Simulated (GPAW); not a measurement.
Au: equation of state with M06-L

Crystal: Au.

```xyz
1
Lattice="0.0000 2.0350 2.0350 2.0350 0.0000 2.0350 2.0350 2.0350 0.0000" Properties=species:S:1:pos:R:3 pbc="T T T"
Au    0.0000    0.0000    0.0000
```

* Program: GPAW 26.7.0
* Task: equation of state
* Functional: M06-L
* Potentials or basis: GPAW PAW data sets (gpaw-data 1.2.1)
* Cutoff: 600 eV
* Basis: pw
* k mesh: 11 × 11 × 11
* Occupations: fermi-dirac, width 0.05 eV
* Spin: no spin polarisation
* Maxiter: 150
* Eos scales: [0.94, 0.96, 0.98, 1.0, 1.02, 1.04, 1.06]

- Equilibrium volume: 17.96 Å³/atom (rough: see the caveat)
- Bulk modulus: 117 GPa (rough)

Energy against volume, from the lowest point:
```csv
volume (Å³/atom),energy (meV/atom)
15.843,119.07
16.181,80.46
16.518,50.61
16.855,28.44
17.192,13.06
17.529,3.85
17.866,0.00
```

Run time: 10 min on 1 thread of Arm Neoverse V1, with other jobs on the host, peak memory 0.72 GiB.

Caveat: with this Au data set, volumes or pressures lay over 1.5 % or 2 GPa off other programs in two to four cells of ten; the minimum lies near or beyond the end of the volumes run; the PAW data sets were made with another functional, which shifts forces and pressure a little. The run has no spin-orbit coupling, so splittings on Au are missing.
